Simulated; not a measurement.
# What moves the field gradients of BN with Mn replacing B: positions, functional or spin?

Cell of run 1: a supercell of BN (zinc blende type, F-43m) built from an entry of the Crystallography Open Database (COD), with the ions relaxed around the defect (PBE).

```xyz
54
Lattice="0.0000 5.4225 5.4225 5.4225 0.0000 5.4225 5.4225 5.4225 0.0000" Properties=species:S:1:pos:R:3 pbc="T T T"
Mn    0.0030    0.0030    0.0098
B     1.8216    1.8216    0.0198
B     3.6049    3.6049    0.0193
B     1.8229    0.0232    1.8205
B     3.6150    1.8105    1.8085
B     5.4023    3.6030    1.8200
B     3.6061    0.0213    3.6041
B     5.4038    1.8197    3.6037
B     7.2280    3.6200    3.6179
B     0.0232    1.8229    1.8205
B     1.8105    3.6150    1.8085
B     3.6030    5.4023    1.8200
B     1.8103    1.8103    3.6133
B     3.6153    3.6153    3.6133
B     5.4240    5.4240    3.6113
B     3.6043    1.8211    5.4007
B     5.4244    3.6137    5.4218
B     7.2342    5.4236    5.4217
B     0.0213    3.6061    3.6041
B     1.8197    5.4038    3.6037
B     3.6200    7.2280    3.6179
B     1.8211    3.6043    5.4007
B     3.6137    5.4244    5.4218
B     5.4236    7.2342    5.4217
B     3.6199    3.6199    7.2262
B     5.4239    5.4239    7.2322
B     7.2281    7.2281    7.2262
N     1.0325    1.0325    1.0288
N     2.7130    2.7130    0.9002
N     4.3943    4.3943    1.0270
N     2.7140    0.9022    2.7122
N     4.5233    2.7121    2.7119
N     6.3251    4.5231    2.7115
N     4.3997    1.0254    4.3969
N     6.3252    2.7144    4.5209
N     8.1333    4.5227    4.5208
N     0.9022    2.7140    2.7122
N     2.7121    4.5233    2.7119
N     4.5231    6.3251    2.7115
N     2.7128    2.7128    4.5214
N     4.5199    4.5199    4.5177
N     6.3281    6.3281    4.5178
N     4.5231    2.7140    6.3231
N     6.3282    4.5198    6.3262
N     8.1340    6.3248    6.3231
N     1.0254    4.3997    4.3969
N     2.7144    6.3252    4.5209
N     4.5227    8.1333    4.5208
N     2.7140    4.5231    6.3231
N     4.5198    6.3282    6.3262
N     6.3248    8.1340    6.3231
N     4.5229    4.5229    8.1314
N     6.3250    6.3250    8.1315
N     8.1352    8.1352    8.1330
```

Sites (sets of like atoms) are named by element and the number of their first atom in this list.

All runs are DFT with the program (plane waves and PAW, scalar-relativistic unless spin–orbit coupling is named, Γ-centred meshes, Fermi–Dirac smearing where given) in this cell, at cell charge -1. Start moments of run 1 as typed (μB): 5 on each Mn, none on the rest.

Run 1: PBE, with a start moment, atoms relaxed; 420 eV, 3×3×3 k-points, smearing 0.01 eV.
Run 2: r2SCAN, with a start moment, at the relaxed atoms; 500 eV, 3×3×3 k-points, smearing 0.01 eV.
Run 3: PBE+U, with a start moment, at the relaxed atoms; 420 eV, 3×3×3 k-points, smearing 0.01 eV (U = 3.9 eV on Mn d).

**Question.** What does each run give, and what moves the gradients most?

**Answer.** 

```csv
run,Mn V_zz (η),N28 V_zz (η),N30 V_zz (η),N34 V_zz (η),absolute moment (μB)
1,-1.18 (0.91),-3.91 (0.01),-3.86 (0.01),-3.65 (0.02),0.6
2,-0.35 (0.82),-5.90 (0.00),-5.89 (0.00),-5.84 (0.00),5.0
3,-0.35 (0.82),-5.96 (0.00),-5.94 (0.00),-5.90 (0.00),5.0
```

V_zz in 10²¹ V/m²; 4 of the 32 sets of like atoms are followed. Against run 1, the gradient tensors on these sites move by at most 2.20 in run 2 (N34), 2.25 in run 3 (N34). Taken one at a time, the Hubbard term moves the tensors on these sites by up to 2.25 (largest principal value of the change, on N34), the functional (r2SCAN with its higher cutoff) by 2.20 (N34). Without a gap such differences can lie within the error of the k-mesh, so this order isn't firm. The absolute moment differs between the runs, so they don't all stand in one spin state.

The defect repeats with the cell of 54 atoms, so it feels its images: sites between two images don't show the values beside a lone defect, and zeros or small values of η there can come from the images' arrangement. The centre was started off its lattice site, so that it could distort. A uniform background compensates the cell's charge. In run 2 the program didn't check the stability of the electronic state in full, so a lower one may lie near. In run 1 the defect cell has no gap above 0.1 eV, so the values hang on the smearing and the k-mesh. Run 1: The run lost most of its start moments on Mn; a state with other moments may lie lower.

Run times: 3 timed runs behind this (inputs of 54 atoms) took 89 s to 14 min of wall time each, on 4 threads of Arm Neoverse V2. Launch command: `dft run input.yaml --threads 4 --pin off --max-ram 8192MiB --backend cpu --events-out ev --progress --plain --runs-dir out`. The hosts were shared with other jobs. The program was a development build.
